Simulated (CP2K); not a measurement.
Runs of CP2K 2026.2 on TePtSe. Symmetry: P3m1, No. 156, trigonal system. Conventional cell: a = 3.908 Å, b = 3.908 Å, c = 5.342 Å, α = 90.00°, β = 90.00°, γ = 120.00°. Pt (site symmetry 3m) is surrounded by 3 Se at 2.59 Å and 3 Te at 2.65 Å. Around Te (site symmetry 3m) lie 3 Pt at 2.65 Å. Se (site symmetry 3m) has 3 Pt at 2.59 Å as nearest neighbours. The cell comes from a database or a generator and needn't be the stable form of this composition.

```tsv
task	level	potentials or basis	cell	smearing	NGRIDS	points a segment of the path (NPOINTS)	bands added on the path	gap on the mesh (eV)	pressure (GPa)	largest force (eV/Å)
band structure	PBEsol	POTENTIAL_UZH Pt GTH-PBE-q18, Te GTH-PBE-q6, Se GTH-PBE-q6; TZVP-MOLOPT-PBE-GTH basis	as given	fermi-dirac 0.1 eV	5	10	6	none	0.3	0.45
single point	PBEsol	POTENTIAL_UZH Pt GTH-PBE-q18, Te GTH-PBE-q6, Se GTH-PBE-q6; TZVP-MOLOPT-PBE-GTH basis	as given	fermi-dirac 0.05 eV	5	-	-	none	0.3	0.44
single point	PBEsol	POTENTIAL_UZH Pt GTH-PBE-q18, Te GTH-PBE-q6, Se GTH-PBE-q6; TZVP-MOLOPT-PBE-GTH basis	atoms moved at random, drawn with an rms of 0.05 Å	fermi-dirac 0.05 eV	4	-	-	none	0.0	1.01
band structure	LDA	GTH_POTENTIALS Pt GTH-PADE-q18, Te GTH-PADE-q6, Se GTH-PADE-q6; TZVP-MOLOPT-PBE-GTH basis	as given	fermi-dirac 0.05 eV	4	8	2	none	-7.3	(a)
```

Alike in all rows: no spin polarisation; k mesh 8 × 8 × 5.

Problem. Fill in the values left out.

Solution. (a) 0.29.

Caveats: the basis of atomic orbitals isn't converged, which shifts pressures, moduli and gaps; the potentials were made for another functional, which shifts forces and pressure (some runs); spin-orbit coupling is left out, which moves the levels of the heavy elements (some runs).

A k mesh can miss the band edges, and the runs leave out spin-orbit coupling on Pt, Se, Te.

A gap of «none» marks a metal or a gap under the smearing width.

Wall times with 3 atoms in the input: LDA band structure, 30 s; PBEsol band structure, 31 s; PBEsol single point (2 runs), 35 to 42 s each. They ran on one thread of Arm Neoverse V1. Launch command of the longest: `OMP_NUM_THREADS=1 cp2k.psmp -i teptse_scf.inp -o teptse_scf.out`. The times give a sense of scale, and aren't a controlled comparison. The hosts were shared with other jobs, which can slow a run.
